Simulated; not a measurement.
# ScAl$_{2}$: a faulty run and its cure

Someone meant to compute ScAl$_{2}$ with PBEsol, plane waves and PAW and wrote this input.

```yaml
crystal:
  lattice:
    - [0.0, 3.7776526849, 3.7776526849]
    - [3.7776526849, 0.0, 3.7776526849]
    - [3.7776526849, 3.7776526849, 0.0]
  atoms:
    - { symbol: Sc, position: [0.5, 0.5, 0.5] }
    - { symbol: Sc, position: [0.75, 0.75, 0.75] }
    - { symbol: Al, position: [0.125, 0.125, 0.125] }
    - { symbol: Al, position: [0.625, 0.125, 0.125] }
    - { symbol: Al, position: [0.125, 0.625, 0.125] }
    - { symbol: Al, position: [0.125, 0.125, 0.625] }
basis:
  ecutwfc: 420
kpoints:
  mp_grid: { grid: [1, 1, 1] }
hamiltonian:
  xc: pbesol
scf:
  occupations: { method: gaussian, width: 0.1 }
output:
  forces: true
  stress: true
  eigenvalues: true
```

Command:

```bash
dft run input.yaml --threads 1 --pin off --max-ram 2560MiB --backend cpu --events-out ev --progress --plain --runs-dir out
```

From the log (HF is the Harris–Foulkes energy, dr2 the density residual in eV):

```text
Pseudopotential: Sc, paw, valence charge 11, recommended cutoff 420 eV (normal)
Pseudopotential: Al, paw, valence charge 3, recommended cutoff 420 eV (normal)
Crystal: 6 atoms, lattice volume = 107.819 Å³
Basis set: ecut = 420 eV, 2085 PW (Γ), exchange–correlation on 72×72×72 points (8 copies of the dense FFT grid, shifted against one another)
Bands: 23, of which v1, the nominal top of the filled ones, is band 17 counted from 1 (16 counted from 0)
Symmetry: 48 space group operations
Space group: Fd-3m (ITA 227), of the structure as read, at distance tolerance 4.8e-5 Å
k-points: 1
PAW frozen core: Sc, regenerated for the run's functional, and the local potential with it (the file was generated under x = pbe(κ = 0.804, μ = 0.2195), c = pbe(β = 0.0667))
PAW frozen core: Al, regenerated for the run's functional, and the local potential with it (the file was generated under x = pbe(κ = 0.804, μ = 0.2195), c = pbe(β = 0.0667))
Initial density: superposition of atomic densities, corrected by the library's trained network
SCF iter   1: HF=-6322.729996 eV  Δρ=2.64e-2  dr2=2.43e0
SCF iter   2: HF=-6322.351016 eV  Δρ=1.04e-2  dr2=2.93e-1
SCF iter   3: HF=-6322.292652 eV  Δρ=4.84e-3  dr2=5.47e-2
SCF iter   4: HF=-6322.279404 eV  Δρ=7.20e-4  dr2=5.68e-4
SCF iter   5: HF=-6322.279326 eV  Δρ=1.63e-4  dr2=3.07e-5
SCF iter   6: HF=-6322.279366 eV  Δρ=2.56e-5  dr2=9.70e-7
SCF iter   7: F=-6322.279365 eV  HF=-6322.279365 eV  Δρ=3.59e-6  dr2=2.57e-8
SCF 1 converged in 7 iterations: F = -6322.279365 eV  dr2 = 2.57e-8
SCF converged after 7 iterations
Free energy (F): -6322.279365 eV
E sigma→0 (E₀):  -6322.222946 eV
Entropy (-TS):   -0.112838 eV (-18.806 meV/atom)
Fermi energy:    7.152601 eV
--- Forces (eV/Å), atoms counted from 1 ---
  atom   1  Sc    -0.00000000     0.00000000    -0.00000000
  atom   2  Sc     0.00000000     0.00000000    -0.00000000
  atom   3  Al     0.00000000     0.00000000     0.00000000
  atom   4  Al     0.00000000    -0.00000000    -0.00000000
  atom   5  Al     0.00000000    -0.00000000     0.00000000
  atom   6  Al     0.00000000     0.00000000    -0.00000000
--- Stress (GPa, compression-positive) ---
       -0.371773       0.000000       0.000000
        0.000000      -0.371773       0.000000
       -0.000000       0.000000      -0.371773
  P = ⅓ Tr σ = -0.3718 GPa (-3.718 kbar)
```

Question: What is the cause?
A. No spin polarisation on a magnet
B. An atom listed twice
C. Lattice vectors converted from bohr twice
D. One k-point for a metal
E. A smearing wider than the gap allows

Answer: D. One point can't sample a Fermi surface. The cure is a converged mesh.

Fix:

```diff
 kpoints:
-  mp_grid: { grid: [1, 1, 1] }
+  mp_grid: { grid: [8, 8, 8] }
```

Result of the mended run: a pressure of -1.03 GPa, no gap. The faulty run's energy lay 273 meV per atom higher.

Time of the mended run: 7.6 s on 1 thread of Intel(R) Xeon(R) Platinum 8259CL CPU @ 2.50GHz (Skylake/Cascade Lake), on a shared host, peak memory 0.45 GiB.